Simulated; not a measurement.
# SnSe: a single-point run

The task is a single-point run on SnSe. The structure is shown as the input types it.

The COD cell was measured well above room temperature, so it is larger than a cold one.

Program: an electronic-structure code. Level of theory: density functional or hybrid calculation with the settings of its input, plane waves (as first typed). These are calculated values, not measurements.

3 further runs of the same task are left out: 1 for a known fault of the program, 2 that didn't finish.

## Step 1: The system as given

It takes space group Cmcm (No. 63, orthorhombic). The conventional cell has a = 4.247 Å, b = 11.808 Å, c = 4.229 Å, α = 90.00°, β = 90.00°, γ = 90.00°. Sn (site symmetry m2m) has 5 Se at 2.70 to 3.01 Å as nearest neighbours. Se (site symmetry m2m) is surrounded by 5 Sn at 2.70 to 3.01 Å.

As a file:

```
CELL_PARAMETERS angstrom
2.12367 -5.90403 0.00000
2.12367 5.90403 0.00000
0.00000 0.00000 4.22886
ATOMIC_POSITIONS crystal
Sn 0.87410 0.12590 0.25000
Sn 0.12590 0.87410 0.75000
Se 0.64510 0.35490 0.25000
Se 0.35490 0.64510 0.75000
```

## Step 2: Running it

The input, input.yaml:

```yaml
crystal:
  lattice:
    - [2.1236688901, -5.9040305021, 0.0]
    - [2.1236688901, 5.9040305021, 0.0]
    - [0.0, 0.0, 4.228862499]
  atoms:
    - { symbol: Sn, position: [0.8740995155, 0.1259004845, 0.25] }
    - { symbol: Sn, position: [0.1259004845, 0.8740995155, 0.75] }
    - { symbol: Se, position: [0.6451033442, 0.3548966558, 0.25] }
    - { symbol: Se, position: [0.3548966558, 0.6451033442, 0.75] }
kpoints:
  mp_grid: { grid: [1, 1, 1] }
hamiltonian:
  xc: r2scan
scf:
  occupations: { method: fixed }
  n_extra_bands: 5
output:
  forces: true
  stress: true
  eigenvalues: true
```

Run with:

```console
$ dft run input.yaml --threads 4 --pin off --max-ram 3686MiB --backend cpu --events-out ev --progress --plain --runs-dir out
```

What happens when this is run?

This run ends as converged. It gives a largest force of 2.7 eV/Å, which is large; a structure far from rest gives such values too, whatever the setting.

In the input, kpoints.mp_grid.grid is [1, 1, 1]. One k-point can't sample the Brillouin zone of so small a cell.

To check: set kpoints.mp_grid.grid to [4, 4, 4].

Run times: of two timed runs behind this (inputs of 4 atoms), the shorter took 2.7 s of wall time and the longer 7.4 s, on 4 threads (processor not recorded). For example: r2SCAN single point, 7.4 s. The program was a development build.
